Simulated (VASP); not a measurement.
The system is LiTaO3.

```xyz
10
Lattice="2.5770 1.4878 4.5943 -2.5770 1.4878 4.5943 0.0000 -2.9757 4.5943" Properties=species:S:1:pos:R:3 pbc="T T T"
Li    0.0000    0.0000    3.8703
Li    0.0000    0.0000   10.7618
Ta    0.0000    0.0000    0.0124
Ta    0.0000    0.0000    6.9039
O    -0.6299   -1.4430    5.5564
O     1.5647    0.1760    5.5564
O    -0.9348    1.2670    5.5564
O    -1.6422   -0.2208    7.8536
O     0.6299    1.5326    7.8536
O     1.0123   -1.3118    7.8536
```

```yaml
Program: VASP 6.6.1
Task: relaxation of cell and atoms
Functional: PBE
Dispersion: D3(BJ)
Potentials_or_basis: VASP PAW PBE potentials, release 64 (Li_sv, Ta_pv, O)
Cutoff: 600 eV
k_mesh: 6 × 6 × 6
Occupations: gaussian, width 0.03 eV
Spin: no spin polarisation
```

At the start: pressure 2.3 GPa; volume 10.57 Å³/atom.

**Question.** Where does the relaxation end?

**Answer.** Over 17 steps the energy falls by 2.6 meV/atom and the volume is 10.54 Å³/atom (-0.3 %); space group R3c (No. 161, to 0.05 Å).

The path:
```
step  energy change (eV)  largest force (eV/Å)  pressure (GPa)  volume (Å³)
   1              0.0000                0.2884            2.27       105.69
   2              0.0090                0.2246           -4.11       108.00
   3             -0.0135                0.0963           -0.59       106.68
   4             -0.0180                0.0833           -0.37       106.34
   5             -0.0224                0.1020            0.39       105.33
   6             -0.0226                0.0789            0.26       105.50
   7             -0.0244                0.0499           -0.29       105.62
   8             -0.0244                0.0479           -0.33       105.63
   9             -0.0243                0.0626            0.52       105.24
  10             -0.0248                0.0303            0.08       105.44
  11             -0.0251                0.0206            0.02       105.43
  12             -0.0252                0.0237           -0.04       105.42
  13             -0.0253                0.0198            0.09       105.35
  14             -0.0253                0.0181            0.16       105.31
  15             -0.0254                0.0150            0.06       105.35
  16             -0.0255                0.0149           -0.07       105.40
  17             -0.0255                0.0093           -0.04       105.40
```

Final structure:
```
Li Ta O
1.0
     2.56972    1.48363    4.60754
    -2.56972    1.48363    4.60754
     0.00000   -2.96726    4.60754
Li Ta O
2 2 6
Direct
  0.28255 0.28255 0.28255
  0.78255 0.78255 0.78255
  0.99981 0.99981 0.99981
  0.49981 0.49981 0.49981
  0.11334 0.36980 0.72559
  0.72559 0.11334 0.36980
  0.36980 0.72559 0.11334
  0.22559 0.86980 0.61334
  0.86980 0.61334 0.22559
  0.61334 0.22559 0.86980
```

Caveat: the cutoff is under 1.25 times the usual one of these potentials, so pressure, stress and relaxed cells hold a basis-set (Pulay) error.

Timing: the PBE+D3(BJ) cell relaxation behind this (10 atoms in its input) took 7 min (wall time) on 4 MPI ranks of AMD EPYC 7R13 (Zen 3). The command was `mpirun -np 4 vasp_std > vasp.out`. The host was shared, so the time is rough.
